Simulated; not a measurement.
The system is WO3.

```xyz
4
Lattice="3.8062 0.0000 0.0000 0.0000 3.8062 0.0000 0.0000 0.0000 3.8062" Properties=species:S:1:pos:R:3 pbc="T T T"
W     0.0000    0.0000    0.0000
O     1.9031    0.0000    0.0000
O     0.0000    1.9031    0.0000
O     0.0000    0.0000    1.9031
```

The cell comes from a database or a generator and needn't be the stable form of this composition.

Base run:

| Quantity | Value |
| --- | --- |
| Program | unnamed code |
| Functional | r2SCAN |
| Potentials or basis | built-in PAW |
| Cutoff | 500 eV (not typed: the program's choice for these potentials) |
| k mesh | 7 × 7 × 7 |
| Occupations | fermi-dirac, width 0.05 eV |
| Spin | no spin polarisation |

Its results: band gap on the k mesh 0.99 eV, indirect (least direct gap 2.01 eV); pressure -2.0 GPa.

After a change of settings the same cell gave: band gap on the k mesh 0.74 eV, indirect (least direct gap 1.70 eV); pressure 6.3 GPa. Which change was it?
A. functional from r2SCAN to BLYP; cutoff from 500 eV (not typed: the program's choice for these potentials) to 420 eV (not typed: the program's choice for these potentials)
B. functional from r2SCAN to RPBE; cutoff from 500 eV (not typed: the program's choice for these potentials) to 420 eV (not typed: the program's choice for these potentials)
C. functional from r2SCAN to revPBE; cutoff from 500 eV (not typed: the program's choice for these potentials) to 420 eV (not typed: the program's choice for these potentials)

C.

r2SCAN gives the wider gap, since meta-GGAs in the generalised Kohn-Sham scheme recover part of the derivative discontinuity.

Caveats: the k mesh misses the band edges, so the gap on the mesh is wider than the one along the path; spin-orbit coupling is left out, which moves the levels of the heavy elements; the PAW data sets come from PBE, with cores solved anew for the run's functional, which leaves a small shift of forces and pressure.

Runs at the PBE level aren't shown here.

Time and hardware: 5 timed runs behind this (inputs of 4 atoms) needed 3.4 to 27 s of wall time each (median 4.7 s), on one thread of Intel Xeon at 2.3 GHz. For example: BLYP band structure, 3.4 s; RPBE band structure, 3.4 s; revPBE band structure, 4.7 s; r2SCAN band structure, 5.9 s. Launch command: `dft run input.yaml --threads 1 --pin off --max-ram 3584MiB --backend cpu --events-out ev --progress --plain --runs-dir out`. The times give a sense of scale, and aren't a controlled comparison. The hosts were shared with other jobs. The program was a development build.
